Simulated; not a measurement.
# LaTe (Fm-3m): a series of runs

The runs below take LaTe through relaxation of cell and atoms, single point, with PBEsol+D4, BLYP+D4, PBE.

Program: an electronic-structure code. These are calculated values, not measurements. Logs are shortened: lines on timing, memory, paths and dates and some standing lists are left out, and cuts for length are marked.

## (1) Starting point

Symmetry: Fm-3m, No. 225, cubic system. Conventional cell: a = 6.436 Å, b = 6.436 Å, c = 6.436 Å, α = 90.00°, β = 90.00°, γ = 90.00°. Around La (site symmetry m-3m) lie 6 Te at 3.22 Å. Te (site symmetry m-3m) has 6 La at 3.22 Å as nearest neighbours.

## (2) Relaxation of cell and atoms, PBEsol+D4

input.yaml

```yaml
crystal:
  lattice:
    - [0.0, 3.218, 3.218]
    - [3.218, 0.0, 3.218]
    - [3.218, 3.218, 0.0]
  atoms:
    - { symbol: La, position: [0.0, 0.0, 0.0] }
    - { symbol: Te, position: [0.5, 0.5, 0.5] }
kpoints:
  mp_grid: { grid: [7, 7, 7] }
scf:
  occupations: { method: fermi_dirac, width: 0.05 }
hamiltonian:
  xc: pbesol
  dispersion: d4
  pseudopotentials: { kind: all_electron, lapw: { basis_error: 0.001 } }
output:
  forces: true
  stress: true
relax:
  f_tol: 0.02
  max_steps: 60
  cell: {}
```

Potentials or basis: all-electron LAPW, scalar-relativistic.

Command:

```
$ dft run input.yaml --threads 2 --pin off --max-ram 6144MiB --backend cpu --events-out ev --progress --plain --runs-dir out
```

The program printed:

```text
Warning: RAYON_NUM_THREADS=2 ignored (pool sized by the plan → 2); use --threads N
The last accepted step is kept in <dir> (removed where the run ends without a failure and the disk answers)
LAPW: plane waves up to 6.787 Å⁻¹, error target 1.0e-3 eV per atom; small_component_spin mean_spin; Te in spheres of 1.589 Å, 24 of its electrons in bands, Dirac shells []; La in spheres of 1.533 Å, 29 of its electrons in bands, Dirac shells [] (how accurate: hamiltonian.pseudopotentials.lapw.basis_error, Limitations)
Engine: dft, aarch64-unknown-linux-gnu
Pseudopotentials: kind: all_electron
Pseudopotential: La, LAPW, valence charge 29, lapw/all_electron/scalar/gaussian/La, Koelling and Harmon's equation, gaussian nucleus
Pseudopotential: Te, LAPW, valence charge 24, lapw/all_electron/scalar/gaussian/Te, Koelling and Harmon's equation, gaussian nucleus
Functional definition: PBEsol
  exchange = pbesol_x
  correlation = pbesol_c
Crystal: 2 atoms, lattice volume = 66.648 Å³
Basis set: ecut = 175.52086026907253 eV, 339 PW (Γ), exchange–correlation at level 2
Bands: 32, of which v1, the nominal top of the filled ones, is band 27 counted from 1 (26 counted from 0)
Symmetry: 48 space group operations
Space group: Fm-3m (ITA 225), of the structure as read, at distance tolerance 4.1e-5 Å
k-points: 20 of 343
Non-local potential: La, projectors of the file, none
Non-local potential: Te, projectors of the file, none
Initial density: superposition of atomic densities (chi_scale 0.1, normalization cell, long waves kept (reshape's long-wave potential 0.00 eV rms))
Initial wavefunctions: plane waves of lowest kinetic energy (no species holds an atomic orbital)
Functional: x = pbesol(κ = 0.804, μ = 0.12345679012345678), c = pbesol(β = 0.046)
iter 1 solved again at ethr=1.39e-4 eV; its pass at ethr=1.00e-1 eV (dr2=7.36e-2 eV) is discarded
SCF iter   1: F=—  HF=-415829.078555 eV  |F-HF|=—  |Δ(HF+E_count)|=         —  Δρ=8.10e-3  dr2=7.38e-2  ethr=1.39e-4  ⟨swp⟩=3.0  Hψ=4257  notcnv=0
preconditioner: auto → Kerker (q_TF=auto, 2.626 Å⁻¹)  [metal: Δε(μ)=0.034 eV  Ē_g=10.862 eV  σ=0.050 eV  W_gap=0.16  n_scr=14 (ndim 8)  ℏωp=17.6 eV  f_vac=0.000  D(μ)=1.92/eV (n_scr^D=14)]
SCF iter   2: F=—  HF=-415829.061535 eV  |F-HF|=—  |Δ(HF+E_count)|=   1.70e-2  Δρ=7.25e-3  dr2=8.15e-2  ethr=1.39e-4  ⟨swp⟩=3.0  Hψ=2130  notcnv=0
SCF iter   3: F=—  HF=-415829.050037 eV  |F-HF|=—  |Δ(HF+E_count)|=   1.15e-2  Δρ=5.42e-3  dr2=4.50e-2  ethr=1.39e-4  ⟨swp⟩=2.0  Hψ=2064  notcnv=0
iter 4 solved again at ethr=4.45e-6 eV; its pass at ethr=8.48e-5 eV (dr2=2.36e-3 eV) is discarded
SCF iter   4: F=—  HF=-415829.044220 eV  |F-HF|=—  |Δ(HF+E_count)|=   5.82e-3  Δρ=1.31e-3  dr2=2.36e-3  ethr=4.45e-6  ⟨swp⟩=2.0  Hψ=3308  notcnv=0
SCF iter   5: F=—  HF=-415829.045251 eV  |F-HF|=—  |Δ(HF+E_count)|=   1.03e-3  Δρ=7.52e-4  dr2=9.43e-4  ethr=4.45e-6  ⟨swp⟩=2.0  Hψ=1982  notcnv=0
SCF iter   6: F=—  HF=-415829.044171 eV  |F-HF|=—  |Δ(HF+E_count)|=   1.08e-3  Δρ=2.72e-4  dr2=6.21e-5  ethr=1.78e-6  ⟨swp⟩=2.5  Hψ=1991  notcnv=0
SCF iter   7: F=—  HF=-415829.044177 eV  |F-HF|=—  |Δ(HF+E_count)|=   5.73e-6  Δρ=1.45e-4  dr2=1.70e-5  ethr=1.17e-7  ⟨swp⟩=2.6  Hψ=1994  notcnv=0
SCF iter   8: F=—  HF=-415829.044181 eV  |F-HF|=—  |Δ(HF+E_count)|=   3.75e-6  Δρ=2.48e-5  dr2=9.49e-7  ethr=3.21e-8  ⟨swp⟩=3.0  Hψ=2006  notcnv=0
SCF iter   9: F=—  HF=-415829.044180 eV  |F-HF|=—  |Δ(HF+E_count)|=   6.58e-7  Δρ=8.26e-6  dr2=1.24e-7  ethr=1.79e-9  ⟨swp⟩=2.6  Hψ=2000  notcnv=0
SCF iter  10: F=-415829.044180 eV  HF=-415829.044180 eV  |F-HF|=1.66e-8  |Δ(HF+E_count)|=   3.77e-8  Δρ=3.21e-6  dr2=1.89e-8  ethr=2.33e-10  ⟨swp⟩=2.8  Hψ=1998  notcnv=0
SCF 1 converged in 10 iterations: F = -415829.044180 eV  dr2 = 1.89e-8
relax step   1: F+E_penalty+E_count = -415829.04417997 eV  Δ(F+E_penalty+E_count) = +0.000e0 eV  max|allowed force component| = 4.355e-31 eV/Å  Δτ_max = 0.0000 Å  P = -2.346 GPa  Ω = 66.648 Å³  (10 SCF iters, accepted)
Crystal: 2 atoms, lattice volume = 62.100 Å³
Basis set: ecut = 183.9889758865156 eV, 339 PW (Γ), exchange–correlation at level 2
Initial density: handed on by an earlier stage of this run
Initial wavefunctions: those handed on with the density
iter 1 solved again at ethr=5.49e-6 eV; its pass at ethr=1.00e-1 eV (dr2=2.91e-3 eV) is discarded
SCF iter   1: F=—  HF=-415829.052490 eV  |F-HF|=—  |Δ(HF+E_count)|=         —  Δρ=1.46e-3  dr2=3.43e-3  ethr=5.49e-6  ⟨swp⟩=4.0  Hψ=3466  notcnv=0
preconditioner: auto → Kerker (q_TF=auto, 2.657 Å⁻¹)  [metal: Δε(μ)=0.081 eV  Ē_g=11.240 eV  σ=0.050 eV  W_gap=0.38  n_scr=14 (ndim 8)  ℏωp=18.2 eV  f_vac=0.000  D(μ)=1.45/eV (n_scr^D=14)]
SCF iter   2: F=—  HF=-415829.051529 eV  |F-HF|=—  |Δ(HF+E_count)|=   9.61e-4  Δρ=8.66e-4  dr2=1.28e-3  ethr=5.49e-6  ⟨swp⟩=2.0  Hψ=1982  notcnv=0
SCF iter   3: F=—  HF=-415829.051331 eV  |F-HF|=—  |Δ(HF+E_count)|=   1.97e-4  Δρ=5.32e-4  dr2=5.04e-4  ethr=2.41e-6  ⟨swp⟩=2.0  Hψ=1982  notcnv=0
iter 4 solved again at ethr=1.39e-8 eV; its pass at ethr=9.51e-7 eV (dr2=7.37e-6 eV) is discarded
SCF iter   4: F=—  HF=-415829.051278 eV  |F-HF|=—  |Δ(HF+E_count)|=   5.34e-5  Δρ=1.13e-4  dr2=7.34e-6  ethr=1.39e-8  ⟨swp⟩=2.0  Hψ=3326  notcnv=0
SCF iter   5: F=—  HF=-415829.051246 eV  |F-HF|=—  |Δ(HF+E_count)|=   3.22e-5  Δρ=5.33e-5  dr2=2.46e-6  ethr=1.39e-8  ⟨swp⟩=3.0  Hψ=2027  notcnv=0
SCF iter   6: F=—  HF=-415829.051244 eV  |F-HF|=—  |Δ(HF+E_count)|=   2.08e-6  Δρ=3.27e-5  dr2=6.12e-7  ethr=4.65e-9  ⟨swp⟩=2.8  Hψ=2001  notcnv=0
SCF iter   7: F=—  HF=-415829.051244 eV  |F-HF|=—  |Δ(HF+E_count)|=   7.64e-8  Δρ=1.16e-5  dr2=1.41e-7  ethr=1.16e-9  ⟨swp⟩=2.6  Hψ=1994  notcnv=0
SCF iter   8: F=-415829.051244 eV  HF=-415829.051244 eV  |F-HF|=2.10e-9  |Δ(HF+E_count)|=   2.29e-8  Δρ=2.28e-6  dr2=5.92e-9  ethr=2.67e-10  ⟨swp⟩=2.6  Hψ=1997  notcnv=0
SCF 2 converged in 8 iterations: F = -415829.051244 eV  dr2 = 5.92e-9
relax step   2: F+E_penalty+E_count = -415829.05124367 eV  Δ(F+E_penalty+E_count) = -7.064e-3 eV  max|allowed force component| = 1.972e-31 eV/Å  Δτ_max = 0.0000 Å  P = +2.142 GPa  Ω = 62.100 Å³  (8 SCF iters, accepted)
Crystal: 2 atoms, lattice volume = 64.191 Å³
Basis set: ecut = 179.97264043638106 eV, 339 PW (Γ), exchange–correlation at level 2
iter 1 solved again at ethr=1.17e-6 eV; its pass at ethr=1.00e-1 eV (dr2=6.21e-4 eV) is discarded
SCF iter   1: F=—  HF=-415829.064106 eV  |F-HF|=—  |Δ(HF+E_count)|=         —  Δρ=6.48e-4  dr2=7.13e-4  ethr=1.17e-6  ⟨swp⟩=4.0  Hψ=3471  notcnv=0
preconditioner: auto → Kerker (q_TF=auto, 2.643 Å⁻¹)  [metal: Δε(μ)=0.075 eV  Ē_g=11.202 eV  σ=0.050 eV  W_gap=0.36  n_scr=14 (ndim 8)  ℏωp=18.0 eV  f_vac=0.005  D(μ)=1.53/eV (n_scr^D=14)]
SCF iter   2: F=—  HF=-415829.063905 eV  |F-HF|=—  |Δ(HF+E_count)|=   2.01e-4  Δρ=3.80e-4  dr2=2.60e-4  ethr=1.17e-6  ⟨swp⟩=2.0  Hψ=1982  notcnv=0
SCF iter   3: F=—  HF=-415829.063868 eV  |F-HF|=—  |Δ(HF+E_count)|=   3.68e-5  Δρ=2.40e-4  dr2=1.08e-4  ethr=4.91e-7  ⟨swp⟩=2.0  Hψ=1982  notcnv=0
iter 4 solved again at ethr=2.88e-9 eV; its pass at ethr=2.04e-7 eV (dr2=1.53e-6 eV) is discarded
SCF iter   4: F=—  HF=-415829.063858 eV  |F-HF|=—  |Δ(HF+E_count)|=   1.05e-5  Δρ=5.09e-5  dr2=1.52e-6  ethr=2.88e-9  ⟨swp⟩=2.0  Hψ=3326  notcnv=0
SCF iter   5: F=—  HF=-415829.063850 eV  |F-HF|=—  |Δ(HF+E_count)|=   7.55e-6  Δρ=2.51e-5  dr2=5.55e-7  ethr=2.87e-9  ⟨swp⟩=3.0  Hψ=2025  notcnv=0
SCF iter   6: F=—  HF=-415829.063850 eV  |F-HF|=—  |Δ(HF+E_count)|=   4.89e-7  Δρ=1.51e-5  dr2=1.38e-7  ethr=1.05e-9  ⟨swp⟩=2.8  Hψ=2001  notcnv=0
SCF iter   7: F=-415829.063850 eV  HF=-415829.063850 eV  |F-HF|=1.85e-8  |Δ(HF+E_count)|=   1.65e-8  Δρ=5.30e-6  dr2=3.09e-8  ethr=2.60e-10  ⟨swp⟩=2.5  Hψ=1993  notcnv=0
SCF 3 converged in 7 iterations: F = -415829.063850 eV  dr2 = 3.09e-8
relax step   3: F+E_penalty+E_count = -415829.06384964 eV  Δ(F+E_penalty+E_count) = -1.261e-2 eV  max|allowed force component| = 7.363e-30 eV/Å  Δτ_max = 0.0000 Å  P = -0.140 GPa  Ω = 64.191 Å³  (7 SCF iters, accepted)
Crystal: 2 atoms, lattice volume = 64.054 Å³
Basis set: ecut = 180.2286103282103 eV, 339 PW (Γ), exchange–correlation at level 2
iter 1 solved again at ethr=2.55e-9 eV; its pass at ethr=1.00e-1 eV (dr2=1.35e-6 eV) is discarded
SCF iter   1: F=—  HF=-415829.063912 eV  |F-HF|=—  |Δ(HF+E_count)|=         —  Δρ=4.15e-5  dr2=2.88e-6  ethr=2.55e-9  ⟨swp⟩=5.2  Hψ=3521  notcnv=0
preconditioner: auto → Kerker (q_TF=auto, 2.644 Å⁻¹)  [metal: Δε(μ)=0.076 eV  Ē_g=11.194 eV  σ=0.050 eV  W_gap=0.36  n_scr=14 (ndim 8)  ℏωp=18.0 eV  f_vac=0.005  D(μ)=1.53/eV (n_scr^D=14)]
SCF iter   2: F=—  HF=-415829.063912 eV  |F-HF|=—  |Δ(HF+E_count)|=   8.98e-7  Δρ=2.54e-5  dr2=1.15e-6  ethr=2.55e-9  ⟨swp⟩=2.0  Hψ=1982  notcnv=0
SCF iter   3: F=—  HF=-415829.063911 eV  |F-HF|=—  |Δ(HF+E_count)|=   1.78e-7  Δρ=1.48e-5  dr2=4.13e-7  ethr=2.17e-9  ⟨swp⟩=2.0  Hψ=1982  notcnv=0
iter 4 solved again at ethr=1.13e-11 eV; its pass at ethr=7.80e-10 eV (dr2=5.97e-9 eV) is discarded
SCF iter   4: F=—  HF=-415829.063911 eV  |F-HF|=—  |Δ(HF+E_count)|=   4.51e-8  Δρ=3.10e-6  dr2=5.94e-9  ethr=1.13e-11  ⟨swp⟩=2.2  Hψ=3326  notcnv=0
SCF iter   5: F=-415829.063911 eV  HF=-415829.063911 eV  |F-HF|=7.04e-9  |Δ(HF+E_count)|=   1.85e-8  Δρ=1.55e-6  dr2=2.73e-9  ethr=1.12e-11  ⟨swp⟩=3.0  Hψ=2044  notcnv=0
SCF 4 converged in 5 iterations: F = -415829.063911 eV  dr2 = 2.73e-9
relax step   4: F+E_penalty+E_count = -415829.06391128 eV  Δ(F+E_penalty+E_count) = -6.164e-5 eV  max|allowed force component| = 4.109e-31 eV/Å  Δτ_max = 0.0000 Å  P = -0.004 GPa  Ω = 64.054 Å³  (5 SCF iters, accepted)
iter 1 solved again at ethr=6.63e-12 eV; its pass at ethr=1.00e-1 eV (dr2=3.52e-9 eV) is discarded
SCF iter   1: F=—  HF=-415829.063912 eV  |F-HF|=—  |Δ(HF+E_count)|=         —  Δρ=9.57e-7  dr2=9.22e-10  ethr=7.23e-12 (applied; sched 6.63e-12)  ⟨swp⟩=6.9  Hψ=4487  notcnv=0  reapply=7
preconditioner: auto → Kerker (q_TF=auto, 2.644 Å⁻¹)  [metal: Δε(μ)=0.076 eV  Ē_g=11.195 eV  σ=0.050 eV  W_gap=0.36  n_scr=14 (ndim 8)  ℏωp=18.0 eV  f_vac=0.005  D(μ)=1.53/eV (n_scr^D=14)]
SCF iter   2: F=-415829.063912 eV  HF=-415829.063912 eV  |F-HF|=1.05e-9  |Δ(HF+E_count)|=   1.33e-7  Δρ=4.75e-7  dr2=2.38e-10  ethr=6.09e-12 (applied; sched 1.74e-12)  ⟨swp⟩=3.0  Hψ=2150  notcnv=0
SCF 5 converged in 2 iterations: F = -415829.063912 eV  dr2 = 2.38e-10
relax step   5: F+E_penalty+E_count = -415829.06391179 eV  Δ(F+E_penalty+E_count) = -5.076e-7 eV  max|allowed force component| = 5.916e-31 eV/Å  Δτ_max = 0.0000 Å  P = -0.004 GPa  Ω = 64.054 Å³  stress off target by 3.62e-3 GPa  SCF on the basis re-selected at this cell (its energy is not comparable with the rows above)  (2 SCF iters)
basis re-selected at this cell: Δ(F+E_penalty+E_count) = -5.076e-7 eV, ΔP = +0.000 GPa vs the last step (what re-selecting the basis moved, after the strain that the cell walked since its last selection, with what the two solves' SCF thresholds leave and, on support functions, any second-order correction that the steps lacked; it is no measure of the basis error at this ecutwfc). This SCF's stress stands 3.62e-3 GPa from its target on what of the cell is left free (relax.cell.stress_tol is 5.00e-2 GPa) and its largest allowed force component is 5.92e-31 eV/Å (relax.f_tol is 2.00e-2 eV/Å): within both
SCF converged after 2 iterations
Free energy (F): -415829.063912 eV
Harris-Foulkes:  -415829.063912 eV  (|F-HF|=1.05e-9)
Internal energy: -415829.051087 eV  (E = F + TS)
E sigma→0 (E₀):  -415829.057499 eV
Entropy (-TS):   -0.012825 eV (-6.413 meV/atom)
Fermi energy:    14.782449 eV
--- Per-component energies (eV) ---
  E_band       = -3440.137360
  E_kinetic    = 441875.330706
  E_xc         = -10174.845691
  E_electrostatic = -847529.026514  (all electrons and nuclei)
  E_disp       = -0.509588  (pairwise vdW)
  E_smearing   = -0.012825  (= −TS)
  E_closure    = 0.000000  (closes the sum)
  E_atoms      = -415816.525665  (free atoms, spherical and without spin; not in F)
  Σ components = -415829.063912   (vs F -415829.063912, Δ=0.00e0)
  Basis errors (estimates in eV, not in F): energy 4.2e-4 per atom: plane waves 4.0e-4 (2.3e-4 summed), levels above the bands 9.2e-14, relativity 8.5e-9, radial functions 1.4e-5, core shells 8.2e-11; eigenvalues (radial functions only) 5.2e-7; not estimated: angular momenta, meshes, grids; target (lapw.basis_error) 1.0e-3; muffin-tin radii Te 1.568 Å, La 1.513 Å
--- Forces (eV/Å), atoms counted from 1 ---
  atom   1  La    -0.00000000    -0.00000000     0.00000000
  atom   2  Te     0.00000000    -0.00000000     0.00000000
  max |Σ_I F_I| component: 1.18e-30 eV/Å
--- Stress (GPa, compression-positive) ---
       -0.003615      -0.000000      -0.000000
       -0.000000      -0.003615      -0.000000
       -0.000000      -0.000000      -0.003615
  P = ⅓ Tr σ = -0.0036 GPa (-0.036 kbar)
--- Relaxed structure (4 steps of the walk, 4 accepted, 1 SCFs on fresh bases) ---
  F+E_penalty+E_count = -415829.06391179 eV   max|allowed force component| = 5.916e-31 eV/Å   (the final SCF, on the basis selected at the relaxed cell)
  cell:  # Å, volume = 64.0539 Å³
    - [2.0063027306848557e-34, 3.1756932222949996, 3.1756932222949996]
    - [3.1756932222949996, -1.8120416784717164e-33, 3.1756932222949996]
    - [3.1756932222949996, 3.1756932222949996, -5.35014063454037e-34]
  atoms:
    - { symbol: La, position: [1.1221624132151223e-35, -1.745585976112375e-35, -3.7405413773835933e-35] }
    - { symbol: Te, position: [0.5, 0.5, 0.5] }
```

It took 23 s on 2 threads of Arm Neoverse N1, shared host; peak memory 0.3 GiB.

What came out:

```yaml
Free_energy: -415829.0639 eV
Relaxed_volume: 32.03 Å³/atom
Relaxed_cell: a = 4.491 Å, b = 4.491 Å, c = 4.491 Å, α = 60.00°, β = 60.00°, γ = 60.00°
Space_group_after_relaxing_to_0.05_Å: Fm-3m (No. 225)
Energy_gained_by_relaxing: 9.9 meV/atom
Ionic_steps: 5
Pressure_after_relaxing: 0.0 GPa
```

The path:
```csv
step,energy change (eV),largest force (eV/Å),volume (Å³)
1,0.0000,0.0000,66.65
2,-0.0071,0.0000,62.10
3,-0.0197,0.0000,64.19
4,-0.0197,0.0000,64.05
5,-0.0197,0.0000,64.05
```

Final structure:
```cif
data_structure
_symmetry_space_group_name_H-M 'P 1'
_symmetry_Int_Tables_number 1
_cell_length_a 4.4911
_cell_length_b 4.4911
_cell_length_c 4.4911
_cell_angle_alpha 60.000
_cell_angle_beta 60.000
_cell_angle_gamma 60.000
_cell_volume 64.05
loop_
_atom_site_label
_atom_site_type_symbol
_atom_site_fract_x
_atom_site_fract_y
_atom_site_fract_z
_atom_site_occupancy
La1 La 0.00000 0.00000 0.00000 1
Te1 Te 0.50000 0.50000 0.50000 1
```

Spin-orbit coupling is left out, which matters for the levels of La, Te.

## (3) Relaxation of cell and atoms, BLYP+D4

Changes to input.yaml since step 2:

```diff
@@ -13,3 +13,3 @@
 hamiltonian:
-  xc: pbesol
+  xc: blyp
   dispersion: d4
@@ -20,3 +20,3 @@
 relax:
-  f_tol: 0.02
+  f_tol: 0.005
   max_steps: 60
```

Potentials or basis: all-electron LAPW, scalar-relativistic.

Command:

```
$ dft run input.yaml --threads 2 --pin off --max-ram 6144MiB --backend cpu --events-out ev --progress --plain --runs-dir out
```

Run time: 18 s. Hardware: 2 threads of Arm Neoverse N1, shared host; peak memory 0.3 GiB.

The run converged. Its results:

- Free energy: -416033.3427 eV
- Relaxed volume: 33.95 Å³/atom
- Relaxed cell: a = 4.579 Å, b = 4.579 Å, c = 4.579 Å, α = 60.00°, β = 60.00°, γ = 60.00°
- Space group after relaxing (to 0.05 Å): Fm-3m (No. 225)
- Energy gained by relaxing: 2.0 meV/atom
- Ionic steps: 4
- Pressure after relaxing: 0.0 GPa

Step by step:
```
step  energy change (eV)  largest force (eV/Å)  volume (Å³)
   1              0.0000                0.0000        66.65
   2             -0.0020                0.0000        68.76
   3             -0.0040                0.0000        67.90
   4             -0.0040                0.0000        67.90
```

Final structure:
```xyz
2
Lattice="0.0000 3.2381 3.2381 3.2381 0.0000 3.2381 3.2381 3.2381 0.0000" Properties=species:S:1:pos:R:3 pbc="T T T"
La    0.0000    0.0000    0.0000
Te    3.2381    3.2381    3.2381
```

(Part 1 of 2 ends here.)
